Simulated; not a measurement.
**P: the effect of functional**

The system is P, a slab with vacuum.

```
CELL_PARAMETERS angstrom
3.34813 0.00000 0.00000
0.00000 35.54068 0.00000
0.00000 0.00000 4.72293
ATOMIC_POSITIONS crystal
P 0.50000 0.97026 0.90785
P 0.50000 0.02974 0.09215
P 0.00000 0.02974 0.40785
P 0.00000 0.97026 0.59215
```

The cell isn't the ideal one: volume scaled by 1.06.

Alike in all runs:

```yaml
Program: an electronic-structure code
Task: single point
Potentials_or_basis: all-electron LAPW, scalar-relativistic
Basis_error_allowed: 0.002 eV/atom
k_mesh: 8 × 1 × 6
Occupations: fermi-dirac, width 0.05 eV
Spin: no spin polarisation
```

| functional | cutoff | gap on the mesh (eV) | largest force (eV/Å) |
| --- | --- | --- | --- |
| LDA | 212 eV (chosen from the basis error) | ? | ? |
| PBEsol | 211 eV (chosen from the basis error) | 0.92 | 0.31 |
| r2SCAN | 211 eV (chosen from the basis error) | 1.15 | 0.37 |

Question: What does the run with functional LDA give?

Answer: gap on the mesh 0.88 eV; largest force 0.41 eV/Å.

A k mesh can miss the band edges.

Wall time of the runs with 4 atoms in the input: PBEsol single point, 17 s; LDA single point, 17 s; r2SCAN single point, 21 s. They ran on 2 threads of Intel Xeon 6975P-C (Granite Rapids). Each time covers all that its run computed. The hosts were shared, and the program was a development build.
